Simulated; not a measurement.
**Two inputs for Ta3N5**

This input was run with an electronic-structure code:

```yaml
crystal:
  lattice:
    - [1.940572465, -5.1385182, 0.0]
    - [1.940572465, 5.1385182, 0.0]
    - [0.0, 0.0, 10.30944779]
  atoms:
    - { symbol: Ta, position: [0.19701168, 0.80298832, 0.25] }
    - { symbol: Ta, position: [0.8667314, 0.1332686, 0.43993506] }
    - { symbol: Ta, position: [0.1332686, 0.8667314, 0.56006494] }
    - { symbol: Ta, position: [0.1332686, 0.8667314, 0.93993506] }
    - { symbol: Ta, position: [0.80298832, 0.19701168, 0.75] }
    - { symbol: Ta, position: [0.8667314, 0.1332686, 0.06006494] }
    - { symbol: "N", position: [0.04711473, 0.95288527, 0.38115503] }
    - { symbol: "N", position: [0.69190517, 0.30809483, 0.57408571] }
    - { symbol: "N", position: [0.30809483, 0.69190517, 0.42591429] }
    - { symbol: "N", position: [0.69190517, 0.30809483, 0.92591429] }
    - { symbol: "N", position: [0.23678193, 0.76321807, 0.75] }
    - { symbol: "N", position: [0.30809483, 0.69190517, 0.07408571] }
    - { symbol: "N", position: [0.04711473, 0.95288527, 0.11884497] }
    - { symbol: "N", position: [0.95288527, 0.04711473, 0.88115503] }
    - { symbol: "N", position: [0.76321807, 0.23678193, 0.25] }
    - { symbol: "N", position: [0.95288527, 0.04711473, 0.61884497] }
kpoints:
  mp_grid: { grid: [8, 8, 3] }
scf:
  occupations: { method: methfessel_paxton, width: 0.025 }
hamiltonian:
  xc: pbe
  pseudopotentials: { kind: paw, frozen_core: stored }
output:
  forces: true
  stress: true
  populations: true
  efg: { quadrupole_moments_barn: { Ta: 3.17, "N": 0.02044 } }
  write_density: true
  write_potential: true
  elf: true
  volumetric_format: npy
```

It converged. Of its output the block on the nuclei alone is shown, without the SCF iterations, energies, forces and stress (one atom of each set):

```
--- PAW observables at the nuclei: V_zz in 10²¹ V/m², potentials from the cell's mean, atoms counted from 1 ---
  atom   1  Ta V_zz =    -9.299751   η = 0.1084   by run symmetry: allowed   C_q = -712.8284 MHz
            electrostatic potential = -14490.938547 V   contact ρ = none
  atom   2  Ta V_zz =   +10.195338   η = 0.5895   by run symmetry: allowed   C_q = +781.4753 MHz
            electrostatic potential = -14491.219937 V   contact ρ = none
  atom   7  N  V_zz =    -2.398046   η = 0.7979   by run symmetry: allowed   C_q = -1.1852 MHz
            electrostatic potential = -522.204121 V   contact ρ = none
  atom   8  N  V_zz =    +0.748330   η = 0.0779   by run symmetry: allowed   C_q = +0.3699 MHz
            electrostatic potential = -521.971934 V   contact ρ = none
  atom  11  N  V_zz =    +0.834784   η = 0.1267   by run symmetry: allowed   C_q = +0.4126 MHz
            electrostatic potential = -521.759937 V   contact ρ = none
```

Q: Can these gradients be trusted, and how do they compare with a run on standard settings?

A: They agree with the standard run. Against the standard input the change is `scf.occupations.method`: fermi_dirac → methfessel_paxton; `scf.occupations.width`: 0.02 → 0.025. A site carries the number of its first atom; V_zz in 10²¹ V/m².

| site | atom | V_zz standard | η standard | V_zz here | η here |
| --- | --- | --- | --- | --- | --- |
| Ta1 | 1 | -9.30 | 0.11 | -9.30 | 0.11 |
| Ta2 | 2 | 10.20 | 0.59 | 10.20 | 0.59 |
| N7 | 7 | -2.40 | 0.80 | -2.40 | 0.80 |
| N8 | 8 | 0.75 | 0.08 | 0.75 | 0.08 |
| N11 | 11 | 0.83 | 0.13 | 0.83 | 0.13 |

All printed values agree. The gap of 1.3 eV is far wider than the smearing, so the levels stay full or empty whatever the smearing's form; with a small gap this would fail. SCF iterations: 8 and 8.

On the reference run: Without spin–orbit coupling the gradients at and beside Ta can be off by some per cent, at some sites by more.

Cost: of two timed runs behind this (inputs of 16 atoms), the shorter needed 31 s of wall time and the longer 33 s, on one thread of Intel Xeon 6975P-C (Granite Rapids). Launch command: `dft run input.yaml --threads 1 --pin off --max-ram 3072MiB --backend cpu --events-out ev --progress --plain --runs-dir out`. The hosts were shared, so the times are rough. The program was a development build.
